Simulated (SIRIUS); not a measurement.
The system is YN.

```
Y N
1.0
     0.00000    2.43850    2.43850
     2.43850    0.00000    2.43850
     2.43850    2.43850    0.00000
Y N
1 1
Cartesian
  0.0000 0.0000 0.0000
  2.4385 2.4385 2.4385
```

| Item | Value |
| --- | --- |
| Program | SIRIUS 7.10.0 |
| Task | single point |
| Functional | PBEsol |
| Potentials or basis | PseudoDojo 0.4.1 PBEsol standard (scalar relativistic) |
| Cutoff | 1152 eV |
| Density cutoff | 4606 eV |
| k mesh | 9 × 9 × 9 |
| Occupations | fermi-dirac, width 0.05 eV |
| Spin | no spin polarisation |

On this cell: pressure -2.1 GPa; largest force zero by symmetry; band gap on the k mesh 0.16 eV.

The same run follows on a disturbed copy (atoms moved at random, drawn with an rms of 0.05 Å):

```xyz
2
Lattice="0.0000 2.4385 2.4385 2.4385 0.0000 2.4385 2.4385 2.4385 0.0000" Properties=species:S:1:pos:R:3 pbc="T T T"
Y    -0.0001    0.0723   -0.0143
N     2.4711    2.4349    2.4272
```

Task: What does the disturbed cell give?

Result: The energy moves by +2.4 meV/atom; pressure -1.9 GPa; largest force 0.149 eV/Å; band gap on the k mesh 0.26 eV.

Forces in eV/Å, atoms in the order of the input:
```
Y    0.047 -0.141  0.004
N   -0.047  0.141 -0.004
```

Stress tensor (GPa, compression positive):
```
-2.15  0.07  0.00
 0.07 -1.13  0.01
 0.00  0.01 -2.39
```

Caveats: an odd mesh through Γ misses points on the zone boundary, where band edges often lie.

Cost: of two timed runs behind this (PBEsol single point; inputs of 2 atoms), the shorter took 40 s of wall time and the longer 6.3 min, on one thread of Arm Neoverse V1. The hosts were shared with other jobs, which can slow a run.
